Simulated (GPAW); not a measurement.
Runs of GPAW 26.7.0 on Cd2SeS. It takes space group P3m1 (No. 156, trigonal). The conventional cell has a = 4.298 Å, b = 4.298 Å, c = 7.008 Å, α = 90.00°, β = 90.00°, γ = 120.00°. Around Cd (site symmetry 3m) lie 3 S at 2.60 Å and 1 Se at 2.69 Å. Cd (site symmetry 3m) is surrounded by 1 S at 2.58 Å and 3 Se at 2.66 Å. Se (site symmetry 3m) has 4 Cd at 2.66 to 2.69 Å as nearest neighbours. Around S (site symmetry 3m) lie 4 Cd at 2.58 to 2.60 Å. The cell comes from a database or a generator and needn't be the stable form of this composition.

```tsv
task	level	potentials or basis	cell	k mesh	cutoff (eV)	maxiter	optimizer	fmax	max steps	convergence	gap on the mesh (eV)	pressure (GPa)	relaxed volume (Å³/atom)	largest force (eV/Å)
relaxation of cell and atoms	PBEsol	PAW data sets generated in the run's folder for this functional, pw	relaxed	5 × 5 × 3	600	150	BFGS	0.02 eV/Å	60	density=1e-05 forces=0.0001	0.67	0.0	26.29	0.01
single point	PBEsol	PAW data sets generated in the run's folder for this functional, pw	as given	7 × 7 × 4	600	150	-	-	-	-	0.55	-3.1	-	0.03
relaxation of cell and atoms	PBEsol+D4	PAW data sets generated in the run's folder for this functional, pw	relaxed	5 × 5 × 3	600	150	BFGS	0.02 eV/Å	60	density=1e-05 forces=0.0001	(c)	0.0	25.78	0.02
band structure	LDA	the program's PAW data sets (release 1.2.1) made for this functional, pw	as given	6 × 6 × 3	600	150	-	-	-	-	0.40	(b)	-	0.03
single point	LDA	the program's PAW data sets (release 1.2.1) made for this functional, pw	as given	6 × 6 × 3	450	120	-	-	-	default	0.40	(a)	-	0.03
```

Alike in all rows: no spin polarisation; smearing fermi-dirac 0.05 eV.

Task: Estimate the missing entries.

Result: (a) -5.8; (b) -5.0; (c) 0.71.

Caveats: an odd mesh through Γ misses points on the zone boundary, where band edges often lie (some runs); the real-space grid changes only in steps as the cell moves (some runs); the cutoff is short for stress and forces, so pressures can be off by a GPa or more (some runs).

A k mesh can miss the band edges, and the runs leave out spin-orbit coupling on Cd, Se.

Not every run made on this cell is shown here.

Wall time of the runs with 4 atoms in the input: LDA single point, 22 s; PBEsol single point, 51 s; PBEsol cell relaxation, 57 s; PBEsol+D4 cell relaxation, 95 s; LDA band structure, 2.5 min. They ran on one thread of AMD EPYC 9R45 (Zen 5) or Arm Neoverse V2. The times give a sense of scale, and aren't a controlled comparison. The hosts were shared with other jobs.
